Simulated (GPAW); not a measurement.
# NdN (Fm-3m) in GPAW: settings compared, part 2 of 2

GPAW 26.7.0. The steps go on from the part before.

### 3 Equation of state, r2SCAN, collinear spin, ferromagnetic start

run.py

```python
from ase.eos import EquationOfState
from ase.io import Trajectory
from ase.spacegroup import crystal
from ase.units import GPa
from gpaw import GPAW, PW

# Nd 4b
# N 4a
atoms = crystal(['Nd', 'N'],
                basis=[[0.5, 0.0, 0.0],
                       [0.0, 0.0, 0.0]],
                spacegroup=225, setting=1,  # Fm-3m
                cellpar=[5.132, 5.132, 5.132, 90.0, 90.0, 90.0],
                primitive_cell=True)
atoms.set_initial_magnetic_moments([3.0, 0.0])

traj = Trajectory('eos.traj', 'w')
volumes, energies = [], []
for x in [0.94, 0.96, 0.98, 1.0, 1.02, 1.04, 1.06]:
    a = atoms.copy()
    a.set_cell(atoms.cell * x**(1 / 3), scale_atoms=True)
    calc = GPAW(mode=PW(800),
                xc='MGGA_X_R2SCAN+MGGA_C_R2SCAN',
                kpts={'size': (6, 6, 6), 'gamma': True},
                occupations={'name': 'fermi-dirac', 'width': 0.05},
                nbands=22,
                convergence={'density': 1e-05, 'energy': 1e-05},
                maxiter=150,
                txt=f'eos-{x:.2f}.txt')
    a.calc = calc
    energies.append(a.get_potential_energy(force_consistent=True))
    volumes.append(a.get_volume())
    p = -a.get_stress()[:3].mean() / GPa
    calc.write(f'eos-{x:.2f}.gpw')
    traj.write(a)
    print(f'{x:.2f} {volumes[-1]:10.4f} A^3 {energies[-1]:14.6f} eV {p:9.3f} GPa', flush=True)

v0, e0, B = EquationOfState(volumes, energies, eos='birchmurnaghan').fit()
print(f'V0 = {v0:.4f} A^3, E0 = {e0:.6f} eV, B0 = {B / GPa:.2f} GPa')
```

Potentials or basis: GPAW PAW data sets (gpaw-data 1.2.1), pw.

Started as:

```
> OMP_NUM_THREADS=1 python run.py
```

Wall time 11 min (1 thread of Arm Neoverse V2, shared host); peak memory 4.3 GiB.

It converged, with:

```
Equilibrium volume : 16.16 Å³/atom (rough: see the caveat)
Bulk modulus       : 133 GPa (rough)
```

Energy against volume, from the lowest point:
```csv
volume (Å³/atom),energy (meV/atom)
15.882,2.04
16.220,0.00
16.558,3.83
16.895,12.75
17.233,26.27
17.571,44.04
17.909,65.53
```

Caveat: one-centre terms of the f shell are cut off; the magnetic or orbital state may not be the lowest; the PAW data sets were made with another functional, which shifts forces and pressure a little; spin-orbit coupling is left out, which moves the levels of the heavy elements; without U or exact exchange the f levels are misplaced, which can close gaps and shift moments and volumes.

### 4 Band structure, r2SCAN, collinear spin, ferromagnetic start, spin-orbit coupling

run.py

```python
import numpy as np
from ase.dft.bandgap import bandgap
from ase.io import read, write
from ase.units import GPa
from gpaw import GPAW, PW
from gpaw.spinorbit import soc_eigenstates

atoms = read('NdN.xyz')
atoms.set_initial_magnetic_moments([3.0, 0.0])

calc = GPAW(mode=PW(800),
            xc='MGGA_X_R2SCAN+MGGA_C_R2SCAN',
            kpts={'size': (6, 6, 6), 'gamma': True},
            occupations={'name': 'fermi-dirac', 'width': 0.05},
            nbands=22,
            convergence={'density': 1e-05, 'energy': 1e-05},
            maxiter=150,
            txt='gpaw.txt')
atoms.calc = calc
energy = atoms.get_potential_energy()
forces = atoms.get_forces()
stress = atoms.get_stress()
calc.write('gs.gpw')
write('result.traj', atoms)
print(f'Energy: {energy:.6f} eV')
print('Forces (eV/A):')
print(forces.round(4))
print('Stress (GPa):', (stress / GPa).round(3))
print('Moments:', calc.get_magnetic_moments().round(3))
print('Fermi level:', round(calc.get_fermi_level(), 4), 'eV')
print(f'Gap: {bandgap(calc)[0]:.4f} eV, direct: {bandgap(calc, direct=True)[0]:.4f} eV')

path = atoms.cell.bandpath('GXWKGLUWLK,UX', npoints=60, eps=1e-4)
bs_calc = calc.fixed_density(kpts=path, symmetry='off', nbands=33,
                             convergence={'bands': 'CBM+6.0', 'eigenstates': 1e-6}, txt='bands.txt')
bs = bs_calc.band_structure()
bs.write('bs.json')
print(f'Gap on the path: {bandgap(bs_calc)[0]:.4f} eV')

soc = soc_eigenstates(bs_calc, theta=0, phi=0, ignore_xc_potential=True)
np.savetxt('soc_bands.dat', soc.eigenvalues(), fmt='%.4f')
mesh = soc_eigenstates('gs.gpw', theta=0, phi=0, ignore_xc_potential=True)
np.savetxt('soc_mesh.dat', mesh.eigenvalues(), fmt='%.4f')
print('Fermi level with spin-orbit coupling:', round(mesh.fermi_level, 4), 'eV')
```

NdN.xyz

```xyz
2
Lattice="0.0000000000 2.5660000000 2.5660000000 2.5660000000 0.0000000000 2.5660000000 2.5660000000 2.5660000000 0.0000000000" Properties=species:S:1:pos:R:3 pbc="T T T"
Nd     2.5660000000      2.5660000000      2.5660000000
N      0.0000000000      0.0000000000      0.0000000000
```

Started as:

```
> OMP_NUM_THREADS=1 python run.py
```

It took 3.8 min on 1 thread of Arm Neoverse V2, shared host; peak memory 1.2 GiB.

It converged, with:

```yaml
Free_energy: -31.2713 eV
Pressure: -5.8 GPa
Band_gap_along_the_path: none (metal or under the smearing width)
Net_moment: 3.00 μB per cell
Site_moments: Nd +2.97; N -0.11 μB
```

Levels at the corners of the path, in eV from the Fermi level:
| point | band 15 | band 16 | band 17 | band 18 | band 19 | band 20 | band 21 | band 22 | band 23 | band 24 |
| --- | --- | --- | --- | --- | --- | --- | --- | --- | --- | --- |
| Γ | -1.36 | -1.33 | -0.79 | 0.06 | 0.11 | 0.13 | 1.53 | 1.57 | 1.63 | 2.38 |
| X | -0.91 | -0.90 | -0.48 | -0.44 | -0.20 | 0.03 | 0.09 | 0.21 | 0.35 | 1.18 |
| W | -1.24 | -1.24 | -0.47 | -0.19 | -0.11 | 0.11 | 0.22 | 0.29 | 0.42 | 2.10 |
| K | -1.30 | -1.27 | -0.48 | -0.21 | -0.11 | 0.07 | 0.22 | 0.25 | 0.58 | 1.63 |
| Γ | -1.36 | -1.33 | -0.79 | 0.06 | 0.11 | 0.13 | 1.53 | 1.57 | 1.63 | 2.38 |
| L | -2.81 | -2.79 | -0.57 | -0.22 | -0.17 | 0.09 | 0.24 | 0.29 | 0.43 | 2.29 |
| U | -1.31 | -1.27 | -0.46 | -0.20 | -0.18 | 0.08 | 0.18 | 0.36 | 0.53 | 1.65 |
| W | -1.24 | -1.24 | -0.47 | -0.19 | -0.11 | 0.11 | 0.22 | 0.29 | 0.42 | 2.10 |
| L | -2.81 | -2.79 | -0.57 | -0.22 | -0.17 | 0.09 | 0.24 | 0.29 | 0.43 | 2.29 |
| K | -1.30 | -1.27 | -0.48 | -0.21 | -0.11 | 0.07 | 0.22 | 0.25 | 0.58 | 1.63 |
| U | -1.31 | -1.27 | -0.46 | -0.20 | -0.18 | 0.08 | 0.18 | 0.36 | 0.53 | 1.65 |
| X | -0.91 | -0.90 | -0.48 | -0.44 | -0.20 | 0.03 | 0.09 | 0.21 | 0.35 | 1.18 |

Caveat: one-centre terms of the f shell are cut off; the magnetic or orbital state may not be the lowest; spin-orbit coupling was added after a scalar SCF, so levels and gaps hold it while energy, forces, pressure and moments don't; this program's spin-orbit splittings come out too wide for heavy elements; the PAW data sets were made with another functional, which shifts forces and pressure a little; without U or exact exchange the f levels are misplaced, which can close gaps and shift moments and volumes.
